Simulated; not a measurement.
A sound run on GdAg (Pm-3m), parallel moments (DFT, PBE, PAW with the program's default frozen-core files, scalar-relativistic):

```yaml
crystal:
  lattice:
    - [0.0, 3.653, 3.653]
    - [3.653, 0.0, 0.0]
    - [0.0, 3.653, -3.653]
  atoms:
    - { symbol: Gd, position: [0.5, 0.5, 0.0], spin: 7.0 }
    - { symbol: Gd, position: [0.0, 0.5, 0.5], spin: 7.0 }
    - { symbol: Ag, position: [0.0, 0.0, 0.0] }
    - { symbol: Ag, position: [0.5, 0.0, 0.5] }
magnetization:
  spin_polarized: true
kpoints:
  mp_grid: { grid: [6, 8, 6] }
scf:
  occupations: { method: fermi_dirac, width: 0.1 }
hamiltonian:
  xc: pbe
  pseudopotentials: { kind: paw }
output:
  forces: true
  stress: true
  eigenvalues: true
  populations: true
```

It converged in 11 iterations. Site moments (μB): Gd1 6.99, Gd2 6.99, Ag3 0.01, Ag4 0.01. Cell moment 14.32 μB. Pressure 1.83 GPa.

The input is then changed, output keys apart:

```diff
-  mp_grid: { grid: [6, 8, 6] }
+  mp_grid: { grid: [6, 8, 6], shift: [0.5, 0.5, 0.5] }
```

Question: What happens?

Answer: The calculation finished and met its thresholds. Free energy -33846.8579 eV against -33846.8668 eV, cell moment 14.39 μB, pressure 1.85 GPa.
```
Gd: projections on atomic orbitals take those of the free atom [Kr 4d10] 4f7 5s2 5p6 5d1 6s2, of charge +0.00 (hamiltonian.pseudopotentials.projection_atoms); the dataset's partial waves leave at most 2.5e-4 of an orbital's norm unspanned inside its sphere
Engine: dft
Pseudopotentials: kind: paw
Pseudopotential: Gd, paw, valence charge 18, recommended cutoff 420 eV (normal), Gd.paw
Pseudopotential: Ag, paw, valence charge 19, recommended cutoff 420 eV (normal), Ag.paw
Functional definition: PBE
  parameter kappa = 0.804
  parameter beta = 0.06672455060314922
  exchange = pbe_x(kappa = kappa, mu = beta*pi^2/3)
  correlation = pbe_c(beta = beta)
Crystal: 4 atoms, lattice volume = 97.494 Å³
Basis set: ecut = 420 eV, 1901 PW (Γ), exchange–correlation on 72×50×72 points (8 copies of the dense FFT grid, shifted against one another)
Bands: 53, of which v1, the nominal top of the filled ones, is band 37 counted from 1 (36 counted from 0)
Symmetry: 32 space group operations
Space group: Pm-3m (ITA 221), of the structure as read, at distance tolerance 4.6e-5 Å
Magnetic group: BNS 221.92 (UNI 1594), of the structure as read, at distance tolerance 4.6e-5 Å
k-points: 24 of 288
[...]
        1.856634      -0.000000       0.000000
       -0.000000       1.846859      -0.000000
        0.000000       0.000000       1.846859
  P = ⅓ Tr σ = 1.8501 GPa (18.501 kbar)
--- Band table (eV; the first three rows and the last of 48) ---
  k-point 0 ↑: bands = ["-77.8224", "-77.8222", "-41.2758", "-41.2755", "-41.2726", "-41.2723", "-41.2721", "-41.2720", "-30.6256", "-30.5924", "-8.2292", "-8.2044", "-7.9515", "-7.9381", "-7.9248", "-7.8806", "8.5017", "9.2018", "9.2225", "9.2512", "9.3461", "9.6348", "9.6395", "9.8855", "9.9004", "9.9258", "9.9955", "10.0064", "10.0434", "10.0515", "10.0533", "10.0542", "10.0558", "10.0620", "10 …
  k-point 1 ↑: bands = ["-77.8224", "-77.8222", "-41.2756", "-41.2747", "-41.2730", "-41.2726", "-41.2722", "-41.2721", "-30.6210", "-30.5967", "-8.2181", "-8.1494", "-8.0159", "-7.9441", "-7.9312", "-7.8891", "8.9073", "9.2792", "9.2860", "9.3835", "9.3894", "9.6552", "9.6680", "9.8077", "9.8352", "9.8575", "9.9873", "9.9975", "10.0312", "10.0342", "10.0567", "10.0647", "10.0721", "10.0794", "10. …
  k-point 2 ↑: bands = ["-77.8223", "-77.8223", "-41.2749", "-41.2740", "-41.2738", "-41.2729", "-41.2724", "-41.2723", "-30.6131", "-30.6042", "-8.1713", "-8.0976", "-8.0757", "-8.0004", "-7.9188", "-7.9033", "9.3218", "9.3533", "9.4448", "9.4630", "9.5990", "9.6922", "9.7146", "9.7466", "9.7873", "9.8214", "9.8974", "9.9996", "10.0278", "10.0488", "10.0693", "10.0771", "10.0830", "10.1013", "10. …
  k-point 23 ↓: bands = ["-77.8137", "-77.8137", "-41.2683", "-41.2683", "-41.2683", "-41.2681", "-41.2643", "-41.2640", "-27.5082", "-27.5053", "-6.0055", "-5.9937", "-5.9853", "-5.9820", "-5.5887", "-5.5635", "9.2948", "9.3017", "9.4026", "9.4449", "9.6788", "9.6819", "9.6849", "9.7097", "10.3331", "10.3760", "12.3900", "12.4708", "14.6940", "14.7474", "14.8580", "14.9172", "15.1484", "15.1550", …
--- Löwdin populations: 4 sites ---
  site symbol       q [e]    m [muB]
     0     Gd     18.1609     7.1969
     1     Gd     18.1609     7.1969
     2     Ag     18.6688    -0.0103
     3     Ag     18.6688    -0.0103
  spilling = 0.004602 (of n_electrons = 74.000000)
```

Run times: of two timed runs behind this (inputs of 4 atoms), the shorter needed 7.8 s of wall time and the longer 14 s, on 2 threads of Intel Xeon Platinum 8488C (Sapphire Rapids). Launch command: `dft run input.yaml --threads 2 --pin off --max-ram 6144MiB --backend cpu --events-out ev --progress --plain --runs-dir out`. The hosts were shared with other jobs. The program was a development build.
